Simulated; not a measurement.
**TiSe2: response to strain**

Aim: deform TiSe2 (equal xx and yy strain of +1 %) and compute stress, forces and field gradients with LAPW, PAW and all-electron datasets made for the crystal.

A COD entry behind a cell of this session may itself be a prediction, so a difference from it is no test against experiment.

Computed with an electronic-structure code (DFT PBE, scalar-relativistic, unless a step's input says otherwise).

**1. Starting point**

The structure is trigonal, space group P-3m1 (No. 164). Conventional cell: a = 3.536 Å, b = 3.536 Å, c = 6.004 Å, α = 90.00°, β = 90.00°, γ = 120.00°. Ti (site symmetry -3m) has 6 Se at 2.55 Å as nearest neighbours. Se (site symmetry 3m) is surrounded by 3 Ti at 2.55 Å.

Structure file:

```xyz
3
Lattice="3.5360 0.0000 0.0000 -1.7680 3.0623 0.0000 0.0000 0.0000 6.0040" Properties=species:S:1:pos:R:3 pbc="T T T"
Ti    0.0000    0.0000    0.0000
Se    0.0000    2.0415    1.5322
Se    1.7680    1.0208    4.4718
```

Atoms are numbered in the order of the input: Ti1, Se2, Se3.

**2. After the deformation**

Space group P-3m1 before, P-3m1 after.

**3. LAPW, all electrons**

The input, input.yaml:

```yaml
crystal:
  lattice:
    - [3.5713618247, 0.0, 0.0]
    - [-1.7856809123, 3.0928900663, 0.0]
    - [0.0, 0.0, 6.004]
  atoms:
    - { symbol: Ti, position: [0.0, 0.0, 0.0] }
    - { symbol: Se, position: [0.3333333333, 0.6666666667, 0.2552] }
    - { symbol: Se, position: [0.6666666667, 0.3333333333, 0.7448] }
kpoints:
  mp_grid: { grid: [12, 12, 6] }
  band_path:
    path:
      - [0.0, 0.0, 0.0]
      - [0.5, 0.0, 0.0]
      - [0.3333333333, 0.3333333333, 0.0]
      - [0.0, 0.0, 0.0]
      - [0.0, 0.0, 0.5]
      - [0.5, 0.0, 0.5]
      - [0.3333333333, 0.3333333333, 0.5]
      - [0.0, 0.0, 0.5]
      - [0.5, 0.0, 0.5]
    npoints: 5
scf:
  occupations: { method: fermi_dirac, width: 0.03 }
hamiltonian:
  xc: pbe
  pseudopotentials: { kind: all_electron, lapw: { basis_error: 0.001 } }
output:
  forces: true
  stress: true
  eigenvalues: true
```

On the command line:

```sh
$ dft run input.yaml --threads 1 --pin off --max-ram 6144MiB --backend cpu --events-out ev --progress --plain --runs-dir out
```

The program printed, shortened:

```text
LAPW: plane waves up to 8.353 Å⁻¹, error target 1.0e-3 eV per atom; small_component_spin mean_spin; Ti in spheres of 1.292 Å, 12 of its electrons in bands, Dirac shells []; Se in spheres of 1.277 Å, 24 of its electrons in bands, Dirac shells []
[...]
Pseudopotentials: kind: all_electron
Pseudopotential: Ti, LAPW, valence charge 12, Koelling and Harmon's equation, gaussian nucleus
Pseudopotential: Se, LAPW, valence charge 24, Koelling and Harmon's equation, gaussian nucleus
Functional definition: PBE
[...]
Crystal: 3 atoms, lattice volume = 66.319 Å³
Basis set: ecut = 265.80732090347936 eV, 651 PW (Γ), exchange–correlation at level 2
Bands: 36, of which v1, the nominal top of the filled ones, is band 30 counted from 1 (29 counted from 0)
Symmetry: 12 space group operations
Space group: P-3m1 (ITA 164), of the structure as read, at distance tolerance 4.0e-5 Å
k-points: 100 of 864
[...]
SCF iter   1: F=—  HF=-155488.438201 eV  |F-HF|=—  |Δ(HF+E_count)|=         —  Δρ=3.46e-2  dr2=1.06e0  ethr=1.77e-3  ⟨swp⟩=2.0  Hψ=23415  notcnv=0
[...]
the basis was enlarged: its passes take 225.6 KiB over the memory plan, 1 of 1 planned eigensolver slots
[...]
SCF iter   9: F=-155488.012092 eV  HF=-155488.012092 eV  |F-HF|=1.40e-9  |Δ(HF+E_count)|=   6.62e-8  Δρ=1.32e-6  dr2=9.94e-10  ethr=2.27e-10  ⟨swp⟩=2.0  Hψ=10921  notcnv=0
[...]
NSCF: frozen V_eff on 41 k-points
SCF converged after 9 iterations
Free energy (F): -155488.012092 eV
[...]
E sigma→0 (E₀):  -155488.011108 eV
Entropy (-TS):   -0.001968 eV (-0.656 meV/atom)
Fermi energy:    9.920266 eV
[...]
--- Forces (eV/Å), atoms counted from 1 ---
  atom   1  Ti     0.00000000     0.00000000     0.00000000
  atom   2  Se    -0.00000000     0.00000000    -0.08427861
  atom   3  Se     0.00000000    -0.00000000     0.08427861
[...]
--- Stress (GPa, compression-positive) ---
       -0.692238      -0.000000       0.000000
       -0.000000      -0.692238       0.000000
        0.000000       0.000000       1.022539
  P = ⅓ Tr σ = -0.1206 GPa (-1.206 kbar)
--- Band table (eV; the first three rows and the last of 100) ---
[...]
```

It took 70 s on 1 thread of Arm Neoverse V1, shared host; peak memory 0.66 GiB.

In short: pressure -0.12 GPa; no gap; largest force 0.084 eV/Å.

**4. PAW on the default files**

The input, input.yaml:

```yaml
crystal:
  lattice:
    - [3.5713618247, 0.0, 0.0]
    - [-1.7856809123, 3.0928900663, 0.0]
    - [0.0, 0.0, 6.004]
  atoms:
    - { symbol: Ti, position: [0.0, 0.0, 0.0] }
    - { symbol: Se, position: [0.3333333333, 0.6666666667, 0.2552] }
    - { symbol: Se, position: [0.6666666667, 0.3333333333, 0.7448] }
kpoints:
  mp_grid: { grid: [12, 12, 6] }
scf:
  occupations: { method: fermi_dirac, width: 0.03 }
hamiltonian:
  xc: pbe
  pseudopotentials: { kind: paw }
output:
  forces: true
  stress: true
  eigenvalues: true
  efg: { contact_densities: true }
  write_density: true
  write_potential: true
  elf: true
  volumetric_format: npy
```

On the command line:

```sh
$ dft run input.yaml --threads 1 --pin off --max-ram 6144MiB --backend cpu --events-out ev --progress --plain --runs-dir out
```

The program printed, shortened:

```text
[...]
Pseudopotentials: kind: paw
Pseudopotential: Ti, paw, valence charge 12, recommended cutoff 420 eV (normal)
Pseudopotential: Se, paw, valence charge 16, recommended cutoff 420 eV (normal)
Functional definition: PBE
[...]
Crystal: 3 atoms, lattice volume = 66.319 Å³
Basis set: ecut = 420 eV, 1287 PW (Γ), exchange–correlation on 48×48×90 points (8 copies of the dense FFT grid, shifted against one another)
Bands: 27, of which v1, the nominal top of the filled ones, is band 22 counted from 1 (21 counted from 0)
Symmetry: 12 space group operations
Space group: P-3m1 (ITA 164), of the structure as read, at distance tolerance 4.0e-5 Å
k-points: 100 of 864
[...]
SCF iter   1: F=—  HF=-13441.174647 eV  |F-HF|=—  |Δ(HF+E_count)|=         —  Δρ=3.04e-3  dr2=1.33e-2  ethr=1.77e-3  ⟨swp⟩=5.9  Hψ=10291  notcnv=0
[...]
  atom   2  Se     0.00000000     0.00000000    -0.08417892
  atom   3  Se    -0.00000000     0.00000000     0.08417892
[...]
--- Stress (GPa, compression-positive) ---
       -0.687968      -0.000000      -0.000000
        0.000000      -0.687968       0.000000
       -0.000000       0.000000       1.022642
  P = ⅓ Tr σ = -0.1178 GPa (-1.178 kbar)
--- PAW observables at the nuclei: V_zz in 10²¹ V/m², potentials from the cell's mean, atoms counted from 1 ---
  atom   1  Ti V_zz =    -2.349737   η = 0.0000   by run symmetry: allowed
            electrostatic potential = -2526.281939 V   contact ρ = 56784.794276 e/Å³
  atom   2  Se V_zz =    -2.350090   η = 0.0000   by run symmetry: allowed
            electrostatic potential = -4711.030929 V   contact ρ = 262885.374418 e/Å³
  atom   3  Se V_zz =    -2.350090   η = 0.0000   by run symmetry: allowed
            electrostatic potential = -4711.030929 V   contact ρ = 262885.374418 e/Å³
--- Band table (eV; the first three rows and the last of 100) ---
[... band rows left out ...]
[...]
```

Run time: 15 s. Hardware: 1 thread of Arm Neoverse V1, shared host; peak memory 0.48 GiB.

Read from it: pressure -0.12 GPa; no gap; largest force 0.084 eV/Å; Vzz Ti1 -2.35 (η = 0.00), Se2 -2.35 (η = 0.00) (10²¹ V/m²).

Density in a lattice plane of the grid's cell (edges 3.57 and 6.00 Å, at 0.000 of the third edge), which holds Ti.

Ten even steps from ' ' (0.01 e/Å³) to '@' (10.14 e/Å³):
```
%%**--                  --**
--::..                  ..::
                            
                            
                            
                            
                            
                            
                            
                            
                            
                            
                            
                            
                            
                            
                            
--::..                  ..::
%%**--                  --**
@@%%++..              ..++%%
```
Columns run along the first of these edges and rows up along the second, over one cell in 14 and 20 even steps from the bottom left corner. Atoms in the plane (fractional): Ti at (0.00, 0.00).

ELF in the same plane.

Ten even steps from ' ' (0.00) to '@' (0.73):
```
--**%%==..::======::..==%%**
####++::::++######++::::++##
::::..::++%%@@@@@@%%++::..::
    ::++%%@@@@@@@@@@%%++::  
....--**%%@@@@@@@@@@%%**--..
....--++%%@@@@@@@@@@%%++--..
  ..::==**%%@@@@@@%%**==::..
    ..::==**######**==::..  
        ....::::::....      
            ......          
        ....::::::....      
    ..::==**######**==::..  
  ..::==**%%@@@@@@%%**==::..
....--++%%@@@@@@@@@@%%++--..
....--**%%@@@@@@@@@@%%**--..
    ::++%%@@@@@@@@@@%%++::  
::::..::++%%@@@@@@%%++::..::
####++::::++######++::::++##
--**%%==..::======::..==%%**
  ::##++....::--::....++##::
```
Columns run along the first of these edges and rows up along the second, over one cell in 14 and 20 even steps from the bottom left corner. Atoms in the plane (fractional): Ti at (0.00, 0.00).

Both are smooth fields of the valence electrons: close to the nuclei they are not physical.

The highest ELF values outside the cores: 0.85 beside Se, off the lines to its neighbours, 1.0 Å from Se; 0.81 on the Se–Ti line, 0.9 Å from Se.

**5. Datasets made for this crystal**

Edit input.yaml of step 4 so:

```diff
@@ -15,3 +15,3 @@
   xc: pbe
-  pseudopotentials: { kind: paw }
+  pseudopotentials: { kind: all_electron, datasets: crystal }
 output:
@@ -21,5 +21 @@
   efg: { contact_densities: true }
-  write_density: true
-  write_potential: true
-  elf: true
-  volumetric_format: npy
```

On the command line:

```sh
$ dft run input.yaml --threads 1 --pin off --max-ram 6144MiB --backend cpu --events-out ev --progress --plain --runs-dir out
```

The program printed, shortened:

```text
[...]
Pseudopotentials: kind: all_electron
Pseudopotential: Ti, paw, valence charge 12, recommended cutoff 220 eV (normal), Koelling and Harmon's equation, gaussian nucleus
Pseudopotential: Se, paw, valence charge 16, recommended cutoff 220 eV (normal), Koelling and Harmon's equation, gaussian nucleus
Functional definition: PBE
[...]
Crystal: 3 atoms, lattice volume = 66.319 Å³
Basis set: ecut = 220 eV, 501 PW (Γ), exchange–correlation on 40×40×72 points (8 copies of the dense FFT grid, shifted against one another)
Bands: 12, of which v1, the nominal top of the filled ones, is band 8 counted from 1 (7 counted from 0)
Symmetry: 12 space group operations
Space group: P-3m1 (ITA 164), of the structure as read, at distance tolerance 4.0e-5 Å
k-points: 100 of 864
[...]
--- Stress (GPa, compression-positive) ---
       -0.696052      -0.000000      -0.000000
       -0.000000      -0.696052       0.000000
       -0.000000       0.000000       1.018981
  P = ⅓ Tr σ = -0.1244 GPa (-1.244 kbar)
  It holds what live shells' own plane waves past their cutoff add
--- PAW observables at the nuclei: V_zz in 10²¹ V/m², potentials from the cell's mean, atoms counted from 1 ---
  atom   1  Ti V_zz =    -2.308813   η = 0.0000   by run symmetry: allowed
            electrostatic potential = -2526.179475 V   contact ρ = 56832.238590 e/Å³
  atom   2  Se V_zz =    -2.384454   η = 0.0000   by run symmetry: allowed
            electrostatic potential = -4710.993594 V   contact ρ = 262955.825922 e/Å³
  atom   3  Se V_zz =    -2.384454   η = 0.0000   by run symmetry: allowed
            electrostatic potential = -4710.993594 V   contact ρ = 262955.825922 e/Å³
--- Band table (eV; the first three rows and the last of 100) ---
  k-point 0: bands = ["-3.9403", "-2.5389", "4.6753", "7.5878", "7.5878", "10.1263", "10.3150", "10.3150", "10.3366", "10.3366"]
[...]
```

Run time: 26 s. Hardware: 1 thread of Arm Neoverse V1, shared host; peak memory 0.72 GiB.

Result: pressure -0.12 GPa; no gap; largest force 0.084 eV/Å; Vzz Ti1 -2.31 (η = 0.00), Se2 -2.38 (η = 0.00) (10²¹ V/m²).

**6. Side by side**

Stress (GPa, compression positive):

```csv
method,xx,yy,zz,yz,xz,xy
LAPW,-0.69,-0.69,1.02,0.00,0.00,0.00
PAW,-0.69,-0.69,1.02,0.00,0.00,0.00
crystal datasets,-0.70,-0.70,1.02,0.00,0.00,0.00
```

Forces (eV/Å):

```csv
atom,LAPW x,LAPW y,LAPW z,PAW x,PAW y,PAW z,crystal datasets x,crystal datasets y,crystal datasets z
Ti1,0.000,0.000,0.000,0.000,0.000,0.000,0.000,0.000,0.000
Se2,0.000,0.000,-0.084,0.000,0.000,-0.084,0.000,0.000,-0.084
Se3,0.000,0.000,0.084,0.000,0.000,0.084,0.000,0.000,0.084
```

| method | pressure (GPa) | largest force (eV/Å) | Vzz Ti1 (10²¹ V/m²) | Vzz Se2 (10²¹ V/m²) | SCF cycles, all passes |
| --- | --- | --- | --- | --- | --- |
| LAPW | -0.12 | 0.084 | – | – | 9 |
| PAW | -0.12 | 0.084 | -2.35 | -2.35 | 6 |
| crystal datasets | -0.12 | 0.084 | -2.31 | -2.38 | 11 |

**7. Results**

```
                                 quantity                                              value
                                 pressure  LAPW -0.12, PAW -0.12, crystal datasets -0.12 GPa
largest shear or deviatoric stress (LAPW)                                           1.14 GPa
```

In words: The largest part of the stress beyond the pressure is 1.14 GPa in size, in the zz component; the atoms are carried along and not relaxed. No run of the undeformed cell stands beside it, so the pressure holds what the given cell had before the change. PAW: stress within 0.01 GPa of LAPW, forces within 1 meV/Å. Crystal datasets: stress within 0.01 GPa of LAPW, forces within 1 meV/Å.
